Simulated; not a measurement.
**SiO$_{2}$: energy along a strain**

SiO$_{2}$, P4_2/mnm, a = 4.236 Å, c = 2.690 Å. This isn't the usual stable structure of the compound. The program: PBE, PAW, 420 eV, Γ-centred 6×6×8 mesh on 6 atoms, Gaussian smearing 0.05 eV; no spin polarisation. Cell vectors (Å): 4.236 0.000 0.000; 0.000 4.236 0.000; 0.000 0.000 2.690. The cell is strained by x per cent times the pattern (0 0 0 0 1 0) in the order xx yy zz yz xz xy (engineering shears), with fractional coordinates held. y is the free energy over the start, V0 = 8.047 Å³/atom. Symmetry makes y even in x. Points with a strain past 8.5 % were computed too (2) and aren't used here.

| x (%) | y (meV/atom) |
| --- | --- |
| -5.00 | 14.51 |
| 0.00 | 0.00 |
| 1.25 | 0.93 |
| 2.50 | 3.63 |
| 3.75 | ? |
| 6.25 | 22.67 |
| 7.50 | 32.69 |

Q: Fit y = c2 x² + c4 x⁴ to the other rows, get the stiffness along the pattern, and predict the missing energy.

A: Least squares on the rows shown. y = 0.57958 x² + 2.6617×10⁻⁵ x⁴. The clamped-ion stiffness p·C·p = 2 × 5.796 eV × 160.2 / 8.047 Å³ = 231 GPa, which is C55 in these axes. At x = 3.75 the fit asked for gives 8.16 meV/atom. The run gave 8.16 meV/atom, the same to the digits shown.

Timing: 9 of the runs behind this (PBE single point; inputs of 6 atoms) needed 10 to 20 s of wall time each (median 15 s), on one thread of AMD EPYC 7571. Launch command: `dft run input.yaml --threads 1 --pin off --max-ram 2560MiB --backend cpu --events-out ev --progress --plain --runs-dir out`. The hosts were shared, and the program was a development build.
